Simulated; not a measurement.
## A plane-wave run on Sr₂MgMoO₆

The input, for the program (plane waves, PAW):

```yaml
crystal:
  lattice:
    - [-0.001462, 5.576901, 0.0]
    - [5.57557, 0.0, 0.0]
    - [2.787745, 2.786924, -3.966661]
  atoms:
    - { symbol: Sr, position: [0.25154, 0.7515, 0.4998] }
    - { symbol: Sr, position: [0.74846, 0.2485, 0.5002] }
    - { symbol: Mo, position: [0.0, 0.0, 0.0] }
    - { symbol: Mg, position: [0.5, 0.5, 0.0] }
    - { symbol: O, position: [0.23148, 0.2408, 0.50606] }
    - { symbol: O, position: [0.76852, 0.7592, 0.49394] }
    - { symbol: O, position: [0.2188, 0.25862, 0.01536] }
    - { symbol: O, position: [0.7812, 0.74138, 0.98464] }
    - { symbol: O, position: [0.26686, 0.77728, 0.0164] }
    - { symbol: O, position: [0.73314, 0.22272, 0.9836] }
kpoints:
  mp_grid: { grid: [4, 4, 5], shift: [0.5, 0.5, 0.5] }
magnetization:
  spin_polarized: false
scf:
  occupations: { method: fermi_dirac }
  lower_state_search: "off"
  max_iter: 200
hamiltonian:
  pseudopotentials: { kind: paw }
  xc: pbe
basis:
  ecutwfc: 420
  fft_grid_basis: typed
output:
  forces: true
  stress: true
  eigenvalues: true
  populations: true
  elf: true
  write_potential: true
  volumetric_format: npy
  dos:
    e_range: [-12, 8]
    de: 0.05
    projected: { site_lists: { Mg: [Mg], Mo: [Mo], O: [O], Sr: [Sr] } }
checkpoint:
  read: saved_state
```

The saved state is an earlier solution for the same cell, perhaps on another mesh. 

Output (shortened):

```
Pseudopotentials: kind: paw
Pseudopotential: Sr, paw, valence charge 10, recommended cutoff 420 eV (normal), Sr.paw
Pseudopotential: Mo, paw, valence charge 14, recommended cutoff 420 eV (normal), Mo.paw
Pseudopotential: Mg, paw, valence charge 10, recommended cutoff 420 eV (normal), Mg.paw
Pseudopotential: O, paw, valence charge 6, recommended cutoff 420 eV (normal), O.paw
Functional definition: PBE
  exchange = pbe_x(kappa = kappa, mu = beta*pi^2/3)
  correlation = pbe_c(beta = beta)
Crystal: 10 atoms, lattice volume = 123.341 Å³
Basis set: ecut = 420 eV, 2421 PW (Γ), exchange–correlation on 80×80×80 points (8 copies of the dense FFT grid, shifted against one another)
Bands: 50, of which v1, the nominal top of the filled ones, is band 40 counted from 1 (39 counted from 0)
Symmetry: 2 space group operations
Space group: P-1 (ITA 2), of the structure as read, at distance tolerance 5.0e-5 Å
k-points: 40 of 80
Initial density: read from a saved state, or passed on in memory by an earlier SCF of this step, an earlier step, the calling program or the single point that the run made first
Functional: x = pbe(κ = 0.804, μ = 0.2195), c = pbe(β = 0.0667)
Free energy (F): -17384.0682 eV
Harris-Foulkes:  -17384.0682 eV  (|F-HF|=1.06e-9)
Internal energy: -17384.0682 eV  (E = F + TS)
E sigma→0 (E₀):  -17384.0682 eV
Entropy (-TS):    0.0000 eV (-0.005 meV/atom)
Fermi energy:    10.2799 eV
--- Forces (eV/Å), atoms counted from 1 ---
  atom   1  Sr     0.0069    -0.2103     0.0603
  atom   2  Sr    -0.0069     0.2103    -0.0603
  atom   3  Mo     0.0000     0.0000     0.0000
  atom   4  Mg     0.0000     0.0000     0.0000
  atom   5  O      0.1785     0.9556    -1.3141
  atom   6  O     -0.1785    -0.9556     1.3141
  atom   7  O     -0.5585    -1.2433     0.8009
  atom   8  O      0.5585     1.2433    -0.8009
  atom   9  O      0.4326    -1.0278     0.5949
  atom  10  O     -0.4326     1.0278    -0.5949
--- Stress (GPa, compression-positive) ---
        2.1532      -0.0521       0.2535
       -0.0521      -0.3866       2.5759
        0.2535       2.5759       0.7163
  P = ⅓ Tr σ = 0.8276 GPa (8.276 kbar)
--- Löwdin populations: 10 sites ---
  site symbol       q [e]
     0     Sr      8.2683
     1     Sr      8.2683
     2     Mo     12.5366
     3     Mg      8.4313
     4      O      6.9659
     5      O      6.9659
     6      O      6.9569
     7      O      6.9569
     8      O      6.9555
     9      O      6.9555
  spilling = 0.0092 (of n_electrons = 80.0000)
```

Origin: a database entry at a rescaled volume. Caveats: atoms or cell far from equilibrium.

Time and hardware: the run behind this (10 atoms in its input) needed 15 s (wall time) on one thread (processor not recorded). The program was a development build.
